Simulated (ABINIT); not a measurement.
A run of ABINIT 10.8.3 (patched build):

The input run.abi:

```
# Pseudopotentials
pp_dirpath "./"
pseudos "Se.upf, Li.upf"

# Structure
acell 4.246176221 4.246176221 4.246176221 Angstrom
rprim
     0.0000000000     0.7071067812     0.7071067812
     0.7071067812     0.0000000000     0.7071067812
     0.7071067812     0.7071067812     0.0000000000
ntypat 2
znucl 34 3
natom 3
typat 1 2 2
xred
    -0.0024310000    -0.0091970000     0.0037410000
     0.7522210000     0.7546680000     0.7480550000
     0.2524520000     0.2424120000     0.2613360000
chkprim 0
chksymtnons 0
tolsym 1.0e-6

# Plane-wave basis
ecut 43.0

# k points
kptopt 1
ngkpt 8 8 8
nshiftk 1
shiftk 0.0 0.0 0.0

# Exchange and correlation
ixc -116133

# Bands and occupations
nband 15
occopt 3
tsmear 0.00183747

# SCF cycle
nstep 100
tolvrs 1.0e-10

# Output
iomode 3
prtwf 0
prtden 0
prteig 0
prtebands 0
enunit 2
```

Potentials or basis: PseudoDojo NC SR PBEsol v0.4.1 standard.

The run is started by

```sh
$ mpirun --bind-to none -np 4 abinit run.abi > log 2>&1
```

Hardware: 4 MPI ranks on AMD EPYC 7R43 64-Core Processor (Zen 3) (shared host).

**Question.** Estimate the wall time of this run.

**Answer.** Run time: 3.3 min on 4 MPI ranks on AMD EPYC 7R43 64-Core Processor (Zen 3) (shared host), peak memory 0.6 GiB a rank. Counts: scf iterations 11, mpi ranks 4, k points 260, bands 15, plane waves 4953.
